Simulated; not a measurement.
Field gradients of Sr2LiNb3O10 from run to run

Cell of run 1: a Materials Project structure (computed, not necessarily an observed phase).

```cif
data_Sr2LiNb3O10
_symmetry_space_group_name_H-M 'C2'
_symmetry_Int_Tables_number 5
_cell_length_a 5.6535
_cell_length_b 5.6427
_cell_length_c 13.9582
_cell_angle_alpha 90.000
_cell_angle_beta 101.683
_cell_angle_gamma 90.000
loop_
_atom_site_label
_atom_site_type_symbol
_atom_site_symmetry_multiplicity
_atom_site_Wyckoff_symbol
_atom_site_fract_x
_atom_site_fract_y
_atom_site_fract_z
Li Li 2 a 0.5000 0.2500 0.0000
Sr Sr 4 c 0.4165 0.0028 0.3329
Nb4 Nb 2 b 0.5000 0.4941 0.5000
Nb5 Nb 4 c 0.1616 0.0004 0.8232
O7 O 4 c 0.0728 0.9978 0.6457
O8 O 4 c 0.3957 0.7497 0.7917
O9 O 4 c 0.2274 0.0000 0.9548
O13 O 4 c 0.7360 0.2198 0.4997
O14 O 4 c 0.3982 0.2498 0.7962
```

One atom of each set is listed; the run and its k-mesh use a cell of 16 atoms with edges of 3.99, 3.99, 13.96 Å.

All runs are DFT with the program (plane waves and PAW, scalar-relativistic unless spin–orbit coupling is named, Γ-centred meshes, Fermi–Dirac smearing where given) in this cell.

Run 1: PBE, gradients read without the response of the cores, atoms as given; 420 eV, 5×5×2 k-points, smearing 0.02 eV.
Run 2: r2SCAN, gradients read without the response of the cores, atoms as given; 500 eV, 5×5×2 k-points, smearing 0.02 eV.
Run 3: PBE with spin–orbit coupling, gradients read without the response of the cores, atoms as given; 420 eV, 5×5×2 k-points, smearing 0.02 eV.

(1) What does each run give, and what moves the gradients most?

Results:

(1) 

```tsv
run	Nb4 V_zz (η)	Nb5 V_zz (η)	O8 V_zz (η)	O9 V_zz (η)	O13 V_zz (η)
1	-6.08 (0.35)	-0.50 (0.24)	3.97 (0.81)	-2.91 (0.61)	-1.64 (0.90)
2	-6.13 (0.34)	1.18 (0.38)	4.18 (0.72)	-2.60 (0.65)	-1.76 (0.96)
3	-6.09 (0.35)	-0.49 (0.17)	3.97 (0.81)	-2.91 (0.61)	-1.65 (0.90)
```

V_zz in 10²¹ V/m²; 5 of the 9 sets of like atoms are followed. Against run 1, the gradient tensors on these sites move by at most 0.88 in run 2 (Nb5), 0.03 in run 3 (Nb5). Taken one at a time, the functional (r2SCAN with its higher cutoff) moves the tensors on these sites by up to 0.88 (largest principal value of the change, on Nb5), spin–orbit coupling by 0.03 (Nb5). On some sites the largest principal value moves to another axis from run to run, and the sign of V_zz can flip with it.

In runs 1, 2, 3 the atoms aren't at the calculated equilibrium (largest force 1.3, 1.8, 1.3 eV/Å). The cell isn't the equilibrium one in run 2 (calculated pressure -8 GPa), and the entry's cell may itself be off.

Time and hardware: 3 timed runs behind this (inputs of 16 atoms) needed 32 s to 4.8 min of wall time each, on one thread of Intel Xeon Platinum 8488C (Sapphire Rapids). Launch command: `dft run input.yaml --threads 1 --pin off --max-ram 3072MiB --backend cpu --events-out ev --progress --plain --runs-dir out`. The hosts were shared, so the times are rough. The program was a development build.
